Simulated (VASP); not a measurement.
# Find the fault: GaN, phonon-limited transport

GaN, F-43m (no. 216), 2 atoms in the cell. PBE, Boltzmann transport, phonon-limited lifetimes; PAW potentials Ga_d, N (PBE set).

The run ends normally, but its results are wrong: electron mobility at 300 K 1.542e4 in place of 613.2 cm^2/(V s); hole mobility at 300 K 143.8 in place of 46.73 cm^2/(V s).

The input:

INCAR.step1:
```
PREC = Accurate
ENCUT = 520
EDIFF = 1E-8
LREAL = False
LASPH = True
LWAVE = False
LCHARG = False
ALGO = Normal
NELM = 100
ISMEAR = 0
SIGMA = 0.01
EFERMI = MIDGAP
GGA = PE
IBRION = 2
ISIF = 3
NSW = 60
EDIFFG = -0.001
```

INCAR.step2, as INCAR.step1 but for:
```
- IBRION = 2
- ISIF = 3
- NSW = 60
- EDIFFG = -0.001
+ LEPSILON = True
```

INCAR.step3:
```
PREC = Accurate
ENCUT = 520
EDIFF = 1E-7
LREAL = False
LASPH = True
LWAVE = False
LCHARG = False
ALGO = Normal
NELM = 100
ISMEAR = 0
SIGMA = 0.01
EFERMI = MIDGAP
GGA = PE
IBRION = 6
NFREE = 2
POTIM = 0.015
NSW = 1
ELPH_POT_GENERATE = True
ELPH_POT_LATTICE = 0.0000000000 2.2746055399 2.2746055399 2.2746055399 0.0000000000 2.2746055399 2.2746055399 2.2746055399 0.0000000000
PHON_DIELECTRIC = 6.13422 0.00000 0.00000 0.00000 6.13422 0.00000 0.00000 0.00000 6.13422
PHON_BORN_CHARGES = 2.68145 0.00000 0.00000 0.00000 2.68145 0.00000 0.00000 0.00000 2.68145 -2.68145 0.00000 0.00000 0.00000 -2.68145 0.00000 0.00000 0.00000 -2.68145
KPAR = 2
```

INCAR.step4:
```
PREC = Accurate
ENCUT = 520
EDIFF = 1E-8
LREAL = False
LASPH = True
LWAVE = False
LCHARG = False
ALGO = Normal
NELM = 100
ISMEAR = 0
SIGMA = 0.01
EFERMI = MIDGAP
GGA = PE
ELPH_MODE = TRANSPORT
ELPH_IGNORE_IMAG_PHONONS = True
ELPH_SCATTERING_APPROX = SERTA
ELPH_ISMEAR = -24
KPAR = 8
ELPH_SELFEN_CARRIER_DEN = -1e17 1e17
ELPH_SELFEN_TEMPS = 200 300 400
TRANSPORT_NEDOS = 501
ELPH_FERMI_NEDOS = 2001
ELPH_NBANDS = 17
ELPH_LR = 0
IFC_LR = 0
```

KPOINTS.step1:
```
k-points
0
Gamma
  11 11 11
```

KPOINTS.step2:
```
k-points
0
Gamma
  13 13 13
```

KPOINTS.step3:
```
Automatic mesh
0
Gamma
  2 2 2
  0 0 0
```

KPOINTS.step4:
```
k-points
0
Gamma
  7 7 7
```

KPOINTS_ELPH:
```
Automatic mesh
0
Gamma
  18 18 18
  0 0 0
```

POSCAR.step1:
```
GaN
1.0
    0.0000000000      2.2535006075      2.2535006075
    2.2535006075      0.0000000000      2.2535006075
    2.2535006075      2.2535006075      0.0000000000
Ga N
1 1
Direct
    0.0000000000      0.0000000000      0.0000000000
    0.2500000000      0.2500000000      0.2500000000
```

POSCAR.step2:
```
Ga N
 1.0000000000000000
    -0.0000000000000000    2.2746055399469354    2.2746055399469354
     2.2746055399469354    0.0000000000000000    2.2746055399469354
     2.2746055399469354    2.2746055399469354   -0.0000000000000000
 Ga  N
   1   1
Direct
  1.0000000000000002  0.0000000000000001 -0.0000000000000001
  0.2500000000000001  0.2500000000000001  0.2499999999999999
```

POSCAR.step3:
```
Ga N
 1.0000000000000000
     0.0000000000000000    6.8238166198408061    6.8238166198408061
     6.8238166198408061    0.0000000000000000    6.8238166198408061
     6.8238166198408061    6.8238166198408061    0.0000000000000000
 Ga  N
  27  27
Direct
  0.3333333333333334  0.0000000000000000 -0.0000000000000000
  0.3333333333333333 -0.0000000000000001  0.3333333333333334
  0.3333333333333331 -0.0000000000000003  0.6666666666666670
  0.3333333333333334  0.3333333333333334 -0.0000000000000000
  0.3333333333333333  0.3333333333333333  0.3333333333333334
  0.3333333333333332  0.3333333333333332  0.6666666666666669
  0.3333333333333334  0.6666666666666669 -0.0000000000000000
  0.3333333333333334  0.6666666666666669  0.3333333333333335
  0.3333333333333332  0.6666666666666666  0.6666666666666667
  0.6666666666666669  0.0000000000000000 -0.0000000000000000
  0.6666666666666669  0.0000000000000000  0.3333333333333333
  0.6666666666666666 -0.0000000000000001  0.6666666666666667
  0.6666666666666669  0.3333333333333334 -0.0000000000000000
  0.6666666666666669  0.3333333333333334  0.3333333333333335
  0.6666666666666666  0.3333333333333332  0.6666666666666667
  0.6666666666666669  0.6666666666666669 -0.0000000000000000
  0.6666666666666667  0.6666666666666667  0.3333333333333334
  0.6666666666666666  0.6666666666666666  0.6666666666666667
  0.0000000000000001  0.0000000000000000 -0.0000000000000000
 -0.0000000000000002 -0.0000000000000001  0.3333333333333335
  0.0000000000000000 -0.0000000000000001  0.6666666666666667
  0.0000000000000001  0.3333333333333334 -0.0000000000000000
 -0.0000000000000002  0.3333333333333333  0.3333333333333334
  0.0000000000000000  0.3333333333333332  0.6666666666666669
  0.0000000000000000  0.6666666666666667  0.0000000000000001
  0.0000000000000004  0.6666666666666670  0.3333333333333331
  0.0000000000000000  0.6666666666666666  0.6666666666666669
  0.0833333333333333  0.0833333333333333  0.0833333333333333
  0.0833333333333332  0.0833333333333332  0.4166666666666668
  0.0833333333333332  0.0833333333333332  0.7500000000000002
  0.0833333333333333  0.4166666666666667  0.0833333333333333
  0.0833333333333332  0.4166666666666667  0.4166666666666667
  0.0833333333333332  0.4166666666666665  0.7500000000000002
  0.0833333333333333  0.7500000000000002  0.0833333333333334
  0.0833333333333333  0.7500000000000001  0.4166666666666667
  0.0833333333333332  0.7500000000000000  0.7500000000000002
  0.4166666666666667  0.0833333333333333  0.0833333333333333
  0.4166666666666667  0.0833333333333332  0.4166666666666667
  0.4166666666666665  0.0833333333333332  0.7500000000000002
  0.4166666666666668  0.4166666666666668  0.0833333333333333
  0.4166666666666667  0.4166666666666667  0.4166666666666667
  0.4166666666666665  0.4166666666666665  0.7500000000000001
  0.4166666666666667  0.7500000000000002  0.0833333333333334
  0.4166666666666667  0.7500000000000000  0.4166666666666668
  0.4166666666666665  0.7500000000000000  0.7500000000000002
  0.7500000000000002  0.0833333333333334  0.0833333333333333
  0.7500000000000002  0.0833333333333334  0.4166666666666666
  0.7500000000000000  0.0833333333333332  0.7500000000000002
  0.7500000000000002  0.4166666666666667  0.0833333333333334
  0.7500000000000000  0.4166666666666667  0.4166666666666668
  0.7500000000000000  0.4166666666666665  0.7500000000000002
  0.7500000000000002  0.7500000000000002  0.0833333333333334
  0.7500000000000002  0.7500000000000002  0.4166666666666666
  0.7500000000000000  0.7500000000000000  0.7500000000000001
```

Commands (each step's output is kept before the next begins):
```
cat potpaw_PBE.64/Ga_d/POTCAR potpaw_PBE.64/N/POTCAR > POTCAR
cp INCAR.step1 INCAR
cp KPOINTS.step1 KPOINTS
cp POSCAR.step1 POSCAR
mpirun -np 8 vasp_std > vasp.out
cp CONTCAR POSCAR
cp INCAR.step2 INCAR
cp KPOINTS.step2 KPOINTS
cp POSCAR.step2 POSCAR
mpirun -np 8 vasp_std > vasp.out
cp INCAR.step3 INCAR
cp KPOINTS.step3 KPOINTS
cp POSCAR.step3 POSCAR
mpirun -np 8 vasp_std > vasp.out
cp CONTCAR_ELPH POSCAR
cp INCAR.step4 INCAR
cp KPOINTS.step4 KPOINTS
mpirun -np 8 vasp_std > vasp.out
```

## Answer

Cause: long-range terms off in a polar crystal.

Changes that mend it:
```
(step 4)
- ELPH_LR = 0
- IFC_LR = 0
```

The working inputs serve as the yardstick here. Their own meshes and cutoffs needn't be converged.

Timing: 3 timed runs behind this (inputs of 2 atoms) took 48 min to 21 h of wall time each, on 8 MPI ranks of AMD EPYC 9R45 (Zen 5). Of these: PBE relaxation, 21 h. The hosts were shared, so the times are rough.
